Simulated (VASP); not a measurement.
Here is a VASP 6.6.1 calculation.

INCAR

```
PREC = Accurate ; ENCUT = 600
EDIFF = 1E-7 ; ISMEAR = -1
SIGMA = 0.05 ; LREAL = False
LASPH = True ; NELM = 60
ALGO = Normal ; ISIF = 3
LWAVE = False ; LCHARG = False
GGA = RE ; IVDW = 12
IBRION = 2 ; NSW = 40
EDIFFG = -0.02
```

The input KPOINTS:

```
regular mesh
0
Gamma
  8 8 8
```

File POSCAR:

```
InTe
1.0
    0.0000000000      3.0800000000      3.0800000000
    3.0800000000      0.0000000000      3.0800000000
    3.0800000000      3.0800000000      0.0000000000
Te In
1 1
Direct
    0.5000000000      0.5000000000      0.5000000000
    0.0000000000      0.0000000000      0.0000000000
```

Potentials or basis: VASP PAW PBE potentials, release 64 (Te, In_d).

Run with:

```console
$ cat potpaw_PBE.64/Te/POTCAR potpaw_PBE.64/In_d/POTCAR > POTCAR
$ mpirun -np 1 vasp_std > vasp.out
```

What does it give for the dispersion energy per atom?

-0.741 eV.

What does it give for the band gap on the k mesh?

None (metal or under the smearing width).

Final structure:
```yaml
crystal:
  lattice:
    - [0.00000, 3.08000, 3.08000]
    - [3.08000, 0.00000, 3.08000]
    - [3.08000, 3.08000, 0.00000]
  atoms:
    - { symbol: Te, position: [0.50000, 0.50000, 0.50000] }
    - { symbol: In, position: [0.00000, 0.00000, 0.00000] }
```

Caveat: the relaxation stopped at its first step, so nothing moved. The run has no spin-orbit coupling, so splittings on Te are missing.

The revPBE+D3(BJ) cell relaxation behind this (2 atoms in its input) needed 16 s of wall time on one MPI rank of AMD EPYC 9R45 (Zen 5). The host was shared with other jobs, which can slow a run.
